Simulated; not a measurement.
# Point defect: Cr on a Ga site in AlGaN₂

Theory: DFT PBE, scalar-relativistic, plane waves, PAW. (420 eV cutoff, 1×1×1 k-mesh, Gaussian smearing of 0.01 eV, collinear spin)

Host crystal, relaxed:

```
Al Ga N
1.0
     3.16827    0.00000    0.00000
     0.00000    3.16827    0.00000
     0.00000    0.00000    4.46314
Al Ga N
1 1 2
Direct
  0.50000 0.50000 0.50000
  0.00000 0.00000 0.00000
  0.50000 0.00000 0.73827
  0.00000 0.50000 0.26173
```

Supercell of 64 atoms, rows in host cell vectors: 0 0 2; 2 -2 0; 2 2 0. Atoms relax at the host's cell, keeping the symmetry that the supercell leaves at the site. The cell is small, so energies carry finite-size errors of tenths of an eV. The zone centre alone is far too coarse a mesh for this cell, so the numbers show that error and aren't the defect's converged properties. The host's Kohn–Sham gap is 2.65 eV.

Defect: Cr on a Ga site, charge +1.

Command:

```bash
dft run input.yaml --threads 4 --pin off --max-ram 10240MiB --backend cpu --events-out ev --progress --plain --runs-dir out
```

The input:

```yaml
crystal:
  lattice:
    - [0.0, 0.0, 8.9262815176]
    - [6.3365469518, -6.3365469518, 0.0]
    - [6.3365469518, 6.3365469518, 0.0]
  atoms:
    - { symbol: Al, position: [0.2482454015, 0.0002516094, 0.2515422551] }
    - { symbol: Al, position: [0.7517545985, 0.0002516094, 0.2484577449] }
    - { symbol: Al, position: [0.2482454015, 0.4997483906, 0.2484577449] }
    - { symbol: Al, position: [0.7517545985, 0.4997483906, 0.2515422551] }
    - { symbol: Al, position: [0.2482454015, 0.2484577449, 0.4997483906] }
    - { symbol: Al, position: [0.7517545985, 0.2515422551, 0.4997483906] }
    - { symbol: Al, position: [0.2505269881, 8.54642e-05, 0.749570388] }
    - { symbol: Al, position: [0.7494730119, 8.54642e-05, 0.750429612] }
    - { symbol: Al, position: [0.2505269881, 0.750429612, 0.4999145358] }
    - { symbol: Al, position: [0.7494730119, 0.749570388, 0.4999145358] }
    - { symbol: Al, position: [0.2505269881, 0.4999145358, 0.750429612] }
    - { symbol: Al, position: [0.7494730119, 0.4999145358, 0.749570388] }
    - { symbol: Al, position: [0.2482454015, 0.2515422551, 0.0002516094] }
    - { symbol: Al, position: [0.7517545985, 0.2484577449, 0.0002516094] }
    - { symbol: Al, position: [0.2505269881, 0.749570388, 8.54642e-05] }
    - { symbol: Al, position: [0.7494730119, 0.750429612, 8.54642e-05] }
    - { symbol: Cr, position: [0.5, 0.25, 0.25], spin: 3.0 }
    - { symbol: Ga, position: [0.0, 0.25, 0.25] }
    - { symbol: Ga, position: [0.5, 0.75, 0.25] }
    - { symbol: Ga, position: [0.0, 0.75, 0.25] }
    - { symbol: Ga, position: [0.4990722741, 0.4981713062, 0.4981713062] }
    - { symbol: Ga, position: [0.0017585813, 0.5008099152, 0.5008099152] }
    - { symbol: Ga, position: [0.5, 0.25, 0.75] }
    - { symbol: Ga, position: [0.0, 0.25, 0.75] }
    - { symbol: Ga, position: [0.5009277259, 0.0018286938, 0.4981713062] }
    - { symbol: Ga, position: [-0.0017585813, -0.0008099152, 0.5008099152] }
    - { symbol: Ga, position: [0.5, 0.75, 0.75] }
    - { symbol: Ga, position: [0.0, 0.75, 0.75] }
    - { symbol: Ga, position: [0.5009277259, 0.4981713062, 0.0018286938] }
    - { symbol: Ga, position: [-0.0017585813, 0.5008099152, -0.0008099152] }
    - { symbol: Ga, position: [0.4990722741, 0.0018286938, 0.0018286938] }
    - { symbol: Ga, position: [0.0017585813, -0.0008099152, -0.0008099152] }
    - { symbol: "N", position: [0.3650163139, 0.1281710655, 0.1281710655] }
    - { symbol: "N", position: [0.8716107693, 0.1238743368, 0.1238743368] }
    - { symbol: "N", position: [0.3697041473, 0.6242997545, 0.1250910992] }
    - { symbol: "N", position: [0.8683246972, 0.6259021825, 0.1251100977] }
    - { symbol: "N", position: [0.3650163139, 0.3718289345, 0.3718289345] }
    - { symbol: "N", position: [0.8716107693, 0.3761256632, 0.3761256632] }
    - { symbol: "N", position: [0.3697041473, 0.1250910992, 0.6242997545] }
    - { symbol: "N", position: [0.8683246972, 0.1251100977, 0.6259021825] }
    - { symbol: "N", position: [0.3697041473, 0.8757002455, 0.3749089008] }
    - { symbol: "N", position: [0.8683246972, 0.8740978175, 0.3748899023] }
    - { symbol: "N", position: [0.3694528864, 0.6244768511, 0.6244768511] }
    - { symbol: "N", position: [0.8690126852, 0.6250859997, 0.6250859997] }
    - { symbol: "N", position: [0.3697041473, 0.3749089008, 0.8757002455] }
    - { symbol: "N", position: [0.8683246972, 0.3748899023, 0.8740978175] }
    - { symbol: "N", position: [0.3694528864, 0.8755231489, 0.8755231489] }
    - { symbol: "N", position: [0.8690126852, 0.8749140003, 0.8749140003] }
    - { symbol: "N", position: [0.1316753028, 0.8740978175, 0.1251100977] }
    - { symbol: "N", position: [0.6302958527, 0.8757002455, 0.1250910992] }
    - { symbol: "N", position: [0.1283892307, 0.3761256632, 0.1238743368] }
    - { symbol: "N", position: [0.6349836861, 0.3718289345, 0.1281710655] }
    - { symbol: "N", position: [0.1283892307, 0.1238743368, 0.3761256632] }
    - { symbol: "N", position: [0.6349836861, 0.1281710655, 0.3718289345] }
    - { symbol: "N", position: [0.1309873148, 0.8749140003, 0.6250859997] }
    - { symbol: "N", position: [0.6305471136, 0.8755231489, 0.6244768511] }
    - { symbol: "N", position: [0.1316753028, 0.6259021825, 0.3748899023] }
    - { symbol: "N", position: [0.6302958527, 0.6242997545, 0.3749089008] }
    - { symbol: "N", position: [0.1316753028, 0.3748899023, 0.6259021825] }
    - { symbol: "N", position: [0.6302958527, 0.3749089008, 0.6242997545] }
    - { symbol: "N", position: [0.1316753028, 0.1251100977, 0.8740978175] }
    - { symbol: "N", position: [0.6302958527, 0.1250910992, 0.8757002455] }
    - { symbol: "N", position: [0.1309873148, 0.6250859997, 0.8749140003] }
    - { symbol: "N", position: [0.6305471136, 0.6244768511, 0.8755231489] }
  host:
    lattice:
      - [3.1682734759, 0.0, 0.0]
      - [0.0, 3.1682734759, 0.0]
      - [0.0, 0.0, 4.4631407588]
    atoms:
      - { symbol: Al, position: [0.5, 0.5, 0.5] }
      - { symbol: Ga, position: [0.0, 0.0, 0.0] }
      - { symbol: "N", position: [0.5, 0.0, 0.7382749162] }
      - { symbol: "N", position: [0.0, 0.5, 0.2617250838] }
total_charge: 1
basis:
  ecutwfc: 420
  xc_grid: 2
kpoints:
  mp_grid: { grid: [1, 1, 1], shift: [0.0, 0.0, 0.0] }
hamiltonian:
  xc: pbe
scf:
  occupations: { method: gaussian, width: 0.01 }
output:
  forces: true
  stress: false
  eigenvalues: true
  populations: true
  charged_corrections:
    defect_position: [0.5, 0.25, 0.25]
    epsilon: [[9.6244, 0.0, 0.0], [0.0, 9.6244, 0.0], [0.0, 0.0, 9.6691]]
magnetization:
  spin_polarized: true
relax:
  adjacent_minimum: "off"
  f_tol: 0.025
  max_steps: 45
```

From the output:

```
Warning: RAYON_NUM_THREADS=4 ignored (pool sized by the plan → 4); use --threads N
Crystal: 64 atoms, lattice volume = 716.813 Å³
Basis set: ecut = 420 eV, 13965 PW (Γ), exchange–correlation on 120×120×120 points (8 copies of the dense FFT grid, shifted against one another)
Bands: 274, of which v1, the nominal top of the filled ones, is band 208 counted from 1 (207 counted from 0)
Symmetry: 8 space group operations
Space group: P-42m (ITA 111), of the structure as read, at distance tolerance 8.9e-5 Å
k-points: 1
relax step   1: F+E_penalty+E_count = -81075.74681651 eV  Δ(F+E_penalty+E_count) = +0.000e0 eV  max|allowed force component| = 1.399e0 eV/Å  Δτ_max = 0.0000 Å
relax step   2: F+E_penalty+E_count = -81076.03127181 eV  Δ(F+E_penalty+E_count) = -2.845e-1 eV  max|allowed force component| = 7.203e-1 eV/Å  Δτ_max = 0.0517 Å
relax step   3: F+E_penalty+E_count = -81076.12815262 eV  Δ(F+E_penalty+E_count) = -9.688e-2 eV  max|allowed force component| = 1.495e-1 eV/Å  Δτ_max = 0.0472 Å
relax step   4: F+E_penalty+E_count = -81076.13169352 eV  Δ(F+E_penalty+E_count) = -3.541e-3 eV  max|allowed force component| = 3.363e-2 eV/Å  Δτ_max = 0.0082 Å
relax step   5: F+E_penalty+E_count = -81076.13196623 eV  Δ(F+E_penalty+E_count) = -2.727e-4 eV  max|allowed force component| = 8.797e-3 eV/Å  Δτ_max = 0.0019 Å
SCF converged after 7 iterations
Free energy (F): -81076.131966 eV
E sigma→0 (E₀):  -81076.131966 eV
Fermi energy:    9.707876 eV
```

The relaxation gained 0.39 eV in 5 steps. Time: 41 s on 4 threads of Intel(R) Xeon(R) 6975P-C (Granite Rapids), on a shared host, peak memory 1.5 GiB.